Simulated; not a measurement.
**Sc3OsC4: reading a single point**

```yaml
crystal:
  lattice:
    - [0.00000, 4.44586, 0.00000]
    - [3.30219, 0.00000, 0.00000]
    - [1.65110, 2.22293, -6.13224]
  atoms:
    - { symbol: Sc, position: [0.50000, 0.00000, 0.00000] }
    - { symbol: Sc, position: [0.19096, 0.19096, 0.61808] }
    - { symbol: Sc, position: [0.80904, 0.80904, 0.38192] }
    - { symbol: Os, position: [0.00000, 0.50000, 0.00000] }
    - { symbol: C, position: [0.53279, 0.37139, 0.25722] }
    - { symbol: C, position: [0.20999, 0.37139, 0.25722] }
    - { symbol: C, position: [0.46721, 0.62861, 0.74278] }
    - { symbol: C, position: [0.79001, 0.62861, 0.74278] }
```

Single point with r2SCAN, no spin polarisation. Cutoff 500 eV, PAW datasets, 7×7×7 Γ-centred k mesh, fermi-dirac filling (width 0.0131 eV).

**Electronic structure.** It is a metal, with about 2.4 states/eV a cell as the mean within 0.25 eV of the Fermi level, mostly Sc d (35 %), C p (35 %) and Os d (25 %).
**Stress.** The pressure is 5.2 GPa (compression positive), so with the atoms held at these fractions the cell would first expand.
**Forces.** Nearly at rest: the largest force is 0.047 eV/Å.

Origin: a database entry at a rescaled volume.

Time and hardware: the run behind this (8 atoms in its input) took 81 s (wall time) on one thread (processor not recorded). The program was a development build.
